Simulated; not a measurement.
Ac2O3:

```
CELL_PARAMETERS angstrom
4.08000 0.00000 0.00000
-2.04000 3.53338 0.00000
0.00000 0.00000 6.30000
ATOMIC_POSITIONS crystal
Ac 0.66667 0.33333 0.76500
Ac 0.33333 0.66667 0.23500
O 0.66667 0.33333 0.37000
O 0.33333 0.66667 0.63000
O 0.00000 0.00000 0.00000
```

```yaml
Program: an electronic-structure code
Task: single point
Functional: PBE
Potentials_or_basis: built-in PAW earlier set
Cutoff: "590 eV (not typed: the program's choice for these potentials)"
k_mesh: 8 × 8 × 4
Occupations: fermi-dirac, width 0.05 eV
Spin: no spin polarisation
```

On this cell: pressure 0.4 GPa; largest force 1.660 eV/Å; band gap on the k mesh 3.43 eV, indirect (least direct gap 3.79 eV).

The same run follows on a disturbed copy (atoms moved at random, drawn with an rms of 0.05 Å):

```
Ac O
1.0
     4.08000    0.00000    0.00000
    -2.04000    3.53338    0.00000
     0.00000    0.00000    6.30000
Ac O
2 3
Direct
  0.67504 0.34364 0.76516
  0.34510 0.66809 0.23902
  0.67685 0.33350 0.37038
  0.35042 0.67496 0.63440
  0.00676 0.00493 0.00337
```

Problem. What changes?

Solution. The energy moves by -10.5 meV/atom; pressure 0.7 GPa; largest force 1.365 eV/Å; band gap on the k mesh 3.52 eV, indirect (least direct gap 3.86 eV).

Forces in eV/Å, atoms in the order of the input:
```
Ac   0.171 -0.082 -1.346
Ac  -0.036  0.031  1.364
O   -0.020  0.100 -0.794
O   -0.182 -0.043  0.808
O    0.067 -0.004 -0.032
```

Stress tensor (GPa, compression positive):
```
 0.94 -0.37  0.23
-0.37  0.93 -0.14
 0.23 -0.14  0.35
```

Caveats: spin-orbit coupling is left out, which moves the levels of the heavy elements; forces of over 1 eV/Å show positions far from the minimum, so gaps and moduli don't describe the material at rest (some runs).

A k mesh can miss the band edges.

Of two timed runs behind this (PBE single point; inputs of 5 atoms), the shorter took 9.3 s of wall time and the longer 48 s, on 2 threads of Arm Neoverse V2. Launch command: `dft run input.yaml --threads 2 --pin off --max-ram 5120MiB --backend cpu --events-out ev --progress --plain --runs-dir out`. The hosts were shared, so the times are rough. The program was a development build.
